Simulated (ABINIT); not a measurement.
Runs of ABINIT 10.8.3 (patched build) on TbO2. It takes space group Fm-3m (No. 225, cubic). The conventional cell has a = 5.220 Å, b = 5.220 Å, c = 5.220 Å, α = 90.00°, β = 90.00°, γ = 90.00°. Tb (site symmetry m-3m) is surrounded by 8 O at 2.26 Å. O (site symmetry -43m) has 4 Tb at 2.26 Å as nearest neighbours. 

| task | level | potentials or basis | cell | k mesh | cutoff (eV) | fine-grid cutoff | gap on the mesh (eV) | pressure (GPa) | moment (μB) |
| --- | --- | --- | --- | --- | --- | --- | --- | --- | --- |
| single point | PBEsol | JTH PAW PBE v2.0 | atoms moved at random, drawn with an rms of 0.05 Å | 9 × 9 × 9 | 626 | 1224.51 eV | 0.29 | 11.9 | 6.99 |
| band structure | LDA | JTH PAW LDA v2.0 | as given | 9 × 9 × 9 | 626 | 1224.51 eV | (c) | (a) | (b) |
| band structure | r2SCAN | JTH PAW PBE v2.0 | as given | 8 × 8 × 8 | 762 | 1360.57 eV | 0.63 | 12.6 | 7.00 |
| band structure | PBEsol | JTH PAW PBE v2.0 | as given | 9 × 9 × 9 | 626 | 1224.51 eV | 0.27 | 10.8 | 6.99 |

Alike in all rows: spin collinear, ferromagnetic start; smearing fermi-dirac 0.05 eV.

Question: Fill in the values left out.

Answer: (a) 5.2; (b) 6.98; (c) 0.23.

Caveats: the magnetic or orbital state may not be the lowest; spin-orbit coupling is left out, which moves the levels of the heavy elements; without U or exact exchange the f levels are misplaced, which can shift volumes; the PAW data sets were made with another functional, which shifts forces and pressure a little (some runs); an odd mesh through Γ misses points on the zone boundary, where band edges often lie (some runs).

A k mesh can miss the band edges, and the runs leave out spin-orbit coupling on Tb.

Wall time of the runs with 3 atoms in the input: LDA band structure, 1.8 min; PBEsol band structure, 2.4 min; r2SCAN band structure, 9.4 min; PBEsol single point, 24 min. They ran on 4 MPI ranks of Arm Neoverse V1 or Intel Xeon Platinum 8488C (Sapphire Rapids). Launch command: `mpirun --bind-to none -np 4 abinit run.abi > log 2>&1`. Each time covers all that its run computed. The hosts were shared, so the times are rough.
